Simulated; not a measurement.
LaCoO₃ (R-3c) from a database structure at its r2SCAN geometry, run in a plane-wave code at 2 levels of theory. No spin polarisation and no zero-point or thermal motion.

The LDA input:
```yaml
crystal:
  lattice:
    - [4.5986297578, -2.7113379693, -0.0102851933]
    - [4.5986297578, 2.7113379693, -0.0102851933]
    - [-2.990233104, 0.0, 4.4223849334]
  atoms:
    - { symbol: La, position: [0.7500013067, 0.2499986933, 0.25] }
    - { symbol: La, position: [0.2499986933, 0.7500013067, 0.75] }
    - { symbol: Co, position: [0.0, 0.5, 0.0] }
    - { symbol: Co, position: [0.5, 0.0, 0.5] }
    - { symbol: O, position: [0.7499735389, 0.6947842432, 0.6947843943] }
    - { symbol: O, position: [0.2500264611, 0.3052157568, 0.3052156057] }
    - { symbol: O, position: [0.3052157568, 0.2500264611, 0.8052156057] }
    - { symbol: O, position: [0.6947842432, 0.7499735389, 0.1947843943] }
    - { symbol: O, position: [0.1947676428, 0.8052323572, 0.25] }
    - { symbol: O, position: [0.8052323572, 0.1947676428, 0.75] }
kpoints:
  mp_grid: { grid: [6, 6, 6] }
  band_path:
    path:
      - [0.0, 0.0, 0.0]
      - [0.5, 0.5, -0.5]
      - [0.7459605613, 0.4999947776, -0.2540373057]
      - [0.4999976838, 0.2540304238, 0.2540406884]
      - [0.500000216, -5.4161e-06, -2.16e-07]
      - [0.3770175514, -8.005e-06, 0.3770208208]
      - [0.6229791225, 0.3770126007, 1.6914e-06]
      - [0.499997616, 0.4999947999, 2.384e-06]
    npoints: 1
hamiltonian:
  xc: lda
scf:
  occupations: { method: fermi_dirac, width: 0.02 }
  n_extra_bands: 6
output:
  forces: true
  stress: true
  eigenvalues: true
```

Main results, then, where recorded, the levels near the gap in eV from the Fermi energy (columns number the bands from 0), one row a point of the path (Γ, T, H₂, H₀, L, S₀, S₂, F):
```
Crystal: 10 atoms, lattice volume = 110.114 Å³
Symmetry: 4 space group operations
Space group: C2/c (ITA 15)
```
```
Basis set: ecut = 420 eV, 2133 PW (Γ)
k-points: 68 of 216
SCF 1 converged in 9 iterations: F = -25617.720598 eV  dr2 = 4.74e-9
Free energy (F): -25617.720598 eV
Internal energy: -25617.714843 eV  (E = F + TS)
E sigma→0 (E₀):  -25617.717720 eV
Entropy (-TS):   -0.005756 eV (-0.576 meV/atom)
Fermi energy:    13.612243 eV
--- Forces (eV/Å), atoms counted from 1 ---
  atom   1  La      0.00000      0.00033      0.00000
  atom   2  La      0.00000    -0.00033      0.00000
  atom   3  Co      0.00000      0.00000      0.00000
  atom   4  Co      0.00000      0.00000      0.00000
  atom   5  O     -0.02576    -0.04350    -0.07076
  atom   6  O       0.02576      0.04350      0.07076
  atom   7  O       0.02576    -0.04350      0.07076
  atom   8  O     -0.02576      0.04350    -0.07076
  atom   9  O       0.00000      0.08696      0.00000
  atom  10  O       0.00000    -0.08696      0.00000
--- Stress (GPa, compression-positive) ---
      -10.431255       0.000000       0.160513
        0.000000      -9.990441       0.000000
        0.160511       0.000000     -10.049740
  P = ⅓ Tr σ = -10.1571 GPa (-101.571 kbar)
```
```tsv
band_41	band_42	band_43	band_44	band_45	band_46	band_47	band_48
-1.536	-1.435	-0.621	-0.621	0.171	0.241	0.241	2.948
-0.496	-0.486	-0.486	-0.486	-0.486	1.270	1.270	1.270
-0.778	-0.514	-0.514	-0.235	-0.235	0.221	0.221	2.045
-0.778	-0.514	-0.514	-0.235	-0.235	0.221	0.221	2.045
-0.681	-0.568	-0.567	-0.396	-0.396	1.307	1.307	1.413
-0.570	-0.503	-0.458	-0.300	-0.132	0.196	0.314	1.601
-0.570	-0.503	-0.458	-0.300	-0.132	0.196	0.315	1.601
-0.846	-0.527	-0.357	-0.200	-0.119	-0.057	0.374	1.318
```

LDA gives no gap: the lowest nominally empty band dips 0.23 eV below the top of the last filled one (its bottom at F, the top at Γ), so the cell is a metal or semimetal at this level.

Task: Another run on the same cell gave
```
Basis set: ecut = 420 eV, 2133 PW (Γ)
k-points: 24 of 64
SCF 1 converged in 9 iterations: F = -26164.377443 eV  dr2 = 4.89e-11
SCF 2 stopped early in 6 iterations: F = -26169.906206 eV  dr2 = 1.16e-4
hybrid outer 1: dexx = +5.947e-1 eV, tail = 1.44e-3 eV
SCF 3 converged in 9 iterations: F = -26169.901583 eV  dr2 = 8.84e-10
hybrid outer 2: dexx = +1.071e-4 eV, tail = 9.80e-7 eV, Δε = 1.79e-2 eV, ΔF = 2.17e-2 eV/Å
SCF 4 converged in 6 iterations: F = -26169.901586 eV  dr2 = 9.83e-11
hybrid outer 3: dexx = +5.561e-7 eV, tail = 2.40e-9 eV, Δε = 6.50e-4 eV, ΔF = 1.02e-4 eV/Å
Free energy (F): -26169.901586 eV
Fermi energy:    13.094783 eV
--- Forces (eV/Å), atoms counted from 1 ---
  atom   1  La      0.00000      0.00034      0.00000
  atom   2  La      0.00000    -0.00034      0.00000
  atom   3  Co      0.00000      0.00000      0.00000
  atom   4  Co      0.00000      0.00000      0.00000
  atom   5  O       0.00668      0.01106      0.01809
  atom   6  O     -0.00668    -0.01106    -0.01809
  atom   7  O     -0.00668      0.01106    -0.01809
  atom   8  O       0.00668    -0.01106      0.01809
  atom   9  O       0.00000    -0.02213      0.00000
  atom  10  O       0.00000      0.02213      0.00000
--- Stress (GPa, compression-positive) ---
       -2.007115       0.000000      -0.203831
        0.000000      -2.566386       0.000000
       -0.203831       0.000000      -2.492344
  P = ⅓ Tr σ = -2.3553 GPa (-23.553 kbar)
```
```tsv
band_41	band_42	band_43	band_44	band_45	band_46	band_47	band_48
-1.737	-1.492	-1.445	-1.445	-1.310	1.385	1.385	4.609
-2.036	-1.840	-1.840	-1.840	-1.840	3.173	3.173	3.173
-2.067	-1.885	-1.885	-1.636	-1.636	1.972	1.972	4.084
-2.067	-1.885	-1.885	-1.636	-1.636	1.972	1.972	4.084
-2.258	-1.904	-1.904	-1.702	-1.702	3.224	3.224	3.329
-1.979	-1.978	-1.851	-1.815	-1.398	1.953	2.099	3.592
-1.979	-1.978	-1.851	-1.815	-1.398	1.953	2.099	3.592
-2.029	-1.951	-1.806	-1.658	-1.400	1.345	2.166	3.278
```
Which level of theory and mesh gave it?

Result: It is HSE06, judged by the exchange loop and the size of the gap (a near hybrid could fit too), on 4×4×4; the blocks that differ from the first input, but for the band path:
```yaml
kpoints:
  mp_grid: { grid: [4, 4, 4] }
hamiltonian:
  xc: hse06
```
The HSE06 gap is indirect, 2.65 eV (Γ to F), below the direct gap of 2.70 eV at Γ. With the atoms held, the mean pressure is -2.4 GPa (compression positive). (The program warns that its thresholds are loose for a hybrid's stress.)

The hybrids run on coarser meshes, which limits their stresses and small splittings of levels.

Totals of different functionals can't be compared.

Spin-orbit coupling is left out.

The meshes of the hybrids are coarse, so their gaps aren't converged to the digits shown.

Time and hardware: 5 timed runs behind this (inputs of 10 atoms) took 8.8 s to 3.5 min of wall time each (median 70 s), on 4 threads of Intel Xeon Platinum 8259CL (Skylake/Cascade Lake). Among them: LDA single point, 8.8 s; r2SCAN relaxation, 86 s; HSE06 single point, 3.5 min. Launch command: `dft run input.yaml --threads 4 --pin off --max-ram 7372MiB --backend cpu --events-out ev --progress --plain --runs-dir out`. The times give a sense of scale, and aren't a controlled comparison. The hosts were shared with other jobs. The program was a development build.
